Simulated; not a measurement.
Wanted: the native input for a run.

| Item | Value |
| --- | --- |
| Task | single point |
| Functional | PBEsol |
| Potentials or basis | built-in PAW |
| Cutoff | 420 eV (not typed: the program's choice for these potentials) |
| k mesh | 10 × 10 × 3 |
| Occupations | fermi-dirac, width 0.05 eV |
| Spin | collinear spin, ferromagnetic start |
| Starting moments | [3.0, 3.0, 3.0, 3.0] μB |
| Fixed moment | 12 μB |

The system is Co.

```
Co
1.0
     2.47056    0.00000    0.00000
    -1.23528    2.13957    0.00000
     0.00000    0.00000    8.08823
Co
4
Direct
  0.66667 0.33333 0.75000
  0.00000 0.00000 0.50000
  0.33333 0.66667 0.25000
  0.00000 0.00000 0.00000
```

The input as run:

input.yaml

```yaml
crystal:
  lattice:
    - [2.4705617809, 0.0, 0.0]
    - [-1.2352808905, 2.1395692639, 0.0]
    - [0.0, 0.0, 8.0882338]
  atoms:
    - { symbol: Co, position: [0.6666666667, 0.3333333333, 0.75], spin: 3.0 }
    - { symbol: Co, position: [0.0, 0.0, 0.5], spin: 3.0 }
    - { symbol: Co, position: [0.3333333333, 0.6666666667, 0.25], spin: 3.0 }
    - { symbol: Co, position: [0.0, 0.0, 0.0], spin: 3.0 }
hamiltonian:
  xc: pbesol
  pseudopotentials: { kind: paw }
magnetization:
  spin_polarized: true
  initial_magnetization: 12.0
  spin_locking: { lock_magnetization: hard }
kpoints:
  mp_grid: { grid: [10, 10, 3] }
scf:
  occupations: { method: fermi_dirac, width: 0.05 }
  lower_state_search: "off"
output:
  forces: true
  stress: true
  eigenvalues: true
```

Potentials or basis: built-in PAW.

Command:

```console
$ dft run input.yaml --threads 2 --pin off --max-ram 5632MiB --backend cpu --events-out ev --progress --plain --runs-dir out
```

It gave:

- Pressure: 40.0 GPa
- Net moment: 12.00 μB per cell
- Absolute moment: 12.00 μB per cell
- Site moments: Co +2.80, +2.78 μB

Caveat: the pressure on the cell as given is tens of GPa; the total moment is fixed, so each spin has its own Fermi level; the PAW data sets come from PBE, with cores solved anew for the run's functional, which leaves a small shift of forces and pressure; the thresholds are loose for stress.

Run time: 6.4 s on 2 threads of Arm Neoverse N1 (shared host), peak memory 0.36 GiB.
